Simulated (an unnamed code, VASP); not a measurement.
TiB in VASP and in the unnamed code

```
Ti B
1.0
     0.00000    2.47982    2.47982
     2.47982    0.00000    2.47982
     2.47982    2.47982    0.00000
Ti B
1 1
Direct
  0.75000 0.75000 0.75000
  0.00000 0.00000 0.00000
```

Alike in both runs: task single point; functional r2SCAN; k mesh 14 × 14 × 14; occupations gaussian, width 0.1 eV; no spin polarisation.

|  | VASP | unnamed code |
| --- | --- | --- |
| version | VASP 6.6.1 | unnamed code |
| potentials or method | VASP PAW PBE potentials, release 64 (Ti_sv, B) | scalar-relativistic, plane waves, PAW |
| plane-wave cutoff (eV) | 520 | 500 |
| valence electrons in the cell | 15 | 15 |

|  | VASP | unnamed code | unnamed code less VASP |
| --- | --- | --- | --- |
| gap on the k mesh at the Fermi level (eV) | none | none | - |
| pressure (GPa) | -0.1 | -0.4 | -0.26 |

A gap of «none» marks a metal or a gap that the smearing closes.

Caveats: the PAW data sets were made with another functional, which shifts forces and pressure a little (VASP).

Cost of the runs:

- unnamed code: 10 s of wall time on 1 thread (processor not recorded), started by `dft run input.yaml --threads 1 --pin off --max-ram 2560MiB --backend cpu --events-out ev --progress --plain --runs-dir out`.

Each run was timed once on a shared host, so it is rough. A run may also have computed things that aren't shown. The unnamed code was a development build.
